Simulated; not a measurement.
# C: energy and pressure over a range of volumes

The task here is to estimate one member of a computed series from the others.

Computed with an electronic-structure code (DFT PBE, scalar-relativistic, unless a step's input says otherwise).

1 further run of the same task is left out (it didn't finish).

**The starting structure**

It takes space group Fd-3m (No. 227, cubic). Conventional cell: a = 3.567 Å, b = 3.567 Å, c = 3.567 Å, α = 90.00°, β = 90.00°, γ = 90.00°. C (site symmetry -43m) is surrounded by 4 C at 1.54 Å.

Coordinates:

```xyz
2
Lattice="0.0000 1.7834 1.7834 1.7834 0.0000 1.7834 1.7834 1.7834 0.0000" Properties=species:S:1:pos:R:3 pbc="T T T"
C     1.7834    1.7834    1.7834
C     2.6751    2.6751    2.6751
```

Structure: COD 9008564, as refined from experiment and not relaxed.

Atoms are numbered in the order of the input: C1, C2.

The first run:

Input file input.yaml:

```yaml
crystal:
  lattice:
    - [0.0, 1.7531670408, 1.7531670408]
    - [1.7531670408, 0.0, 1.7531670408]
    - [1.7531670408, 1.7531670408, 0.0]
  atoms:
    - { symbol: C, position: [0.5, 0.5, 0.5] }
    - { symbol: C, position: [0.75, 0.75, 0.75] }
kpoints:
  mp_grid: { grid: [20, 20, 20] }
scf:
  occupations: { method: fermi_dirac, width: 0.08 }
hamiltonian:
  xc: pbe
  pseudopotentials: { kind: all_electron, lapw: { basis_error: 0.0005 } }
output:
  forces: true
  stress: true
  eigenvalues: true
```

Command:

```
> dft run input.yaml --threads 1 --pin off --max-ram 2048MiB --backend cpu --events-out ev --progress --plain --runs-dir out
```

Steps of the session up to this table: Volume × 0.95, LAPW; Volume × 0.95, PAW; Volume × 0.95, crystal datasets; Volume × 0.975, LAPW; Volume × 0.975, PAW; Volume × 1.025, LAPW; Volume × 1.025, PAW; Volume × 1.05, LAPW; Volume × 1.05, PAW; Volume × 1.05, crystal datasets.

One table of the session follows, with a row left open; its other results are not shown here.

```
          method  volume (Å³/atom)  gap on the k mesh (eV)
            LAPW             5.389                    4.26
            LAPW             5.530                    4.20
            LAPW             5.672                    4.14
            LAPW             5.814                    4.09
            LAPW             5.956                    4.03
             PAW             5.389                    4.26
             PAW             5.530                    4.19
             PAW             5.672                    4.14
             PAW             5.814                    4.09
             PAW             5.956                       ?
crystal datasets             5.389                    4.26
crystal datasets             5.672                    4.14
crystal datasets             5.956                    4.03
```

**Question.** Estimate the row for PAW, 5.956.

**Answer.** gap on the k mesh (eV): 4.04. In the column «gap on the k mesh (eV)» it lies between crystal datasets, 5.956 (4.03) and LAPW, 5.814 (4.09).

To keep in mind: Warnings in the runs' records: crystal datasets made.

Run times: 13 timed runs behind this (inputs of 2 atoms) took 2.2 to 22 s of wall time each (median 11 s), on one thread of Arm Neoverse V1. The hosts were shared, so the times are rough. The program was a development build.
